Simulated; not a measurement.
ZnCl2 (started from an entry of an open crystallographic database), relaxed with r2SCAN+rVV10: 4 runs, each a calculation of independent-particle optics. Space group R-3m (No. 166), trigonal; conventional cell a = 3.535 Å, c = 17.427 Å, 20.95 Å³ an atom. Zn has 6 Cl at 2.45 Å; Cl has 3 Zn at 2.45 Å. (Simulation; spin polarisation is off.)

```
Zn Cl
1.0
     1.76727    1.02033    5.80912
    -1.76727    1.02033    5.80912
     0.00000   -2.04067    5.80912
Zn Cl
1 2
Direct
  0.00000 0.00000 0.00000
  0.25512 0.25512 0.25512
  0.74488 0.74488 0.74488
```

On meshes this coarse, single peaks can be features of the mesh. No local fields, no excitons; the zone sum runs over the cells of the mesh, and ε∞ includes the bands left out of the spectrum. Up to four peaks are listed, those above 15 % of the tallest and inside the complete range; the four can differ from row to row.

| functional | k mesh | broadening (eV) | scissors (eV) | range (eV) | direct gap on the mesh before scissors (eV) | ε∞ xx | ε∞ yy | ε∞ zz | complete up to (eV) | tallest peaks of mean ε₂ (eV) |
| --- | --- | --- | --- | --- | --- | --- | --- | --- | --- | --- |
| PBE | 8×8×8 | 0.1 | 0.00 | 0–19 | 4.39 | 4.13 | 4.13 | 3.89 | 19.0 | 6.60 7.45 8.05 10.20 |
| r2SCAN | 8×8×8 | 0.1 | 0.00 | 0–19 | 5.06 | 3.78 | 3.78 | 3.58 | 19.0 | 7.30 8.70 8.95 10.80 |
| LDA | 8×8×8 | 0.1 | 0.00 | 0–19 | 4.07 | 4.35 | 4.35 | 4.08 | 19.0 | 6.40 7.10 7.80 8.15 |
| PBE | 8×8×8 | 0.1 | 1.58 (to HSE06) | 0–19 | 4.39 | 3.66 | 3.66 | 3.47 | 19.0 | 8.20 9.65 9.85 11.75 |

The fundamental gap is indirect (4.30 eV with PBE on 8×8×8); the table holds the direct one. The two differ by only 0.09 eV.

Time and hardware: 4 timed runs behind this (inputs of 3 atoms) needed 66 s to 1.9 min of wall time each, on 4 threads of Arm Neoverse N1. Launch command: `dft run input.yaml --threads 4 --pin off --max-ram 3686MiB --backend cpu --events-out ev --progress --plain --runs-dir out`. The hosts were shared, and the program was a development build.
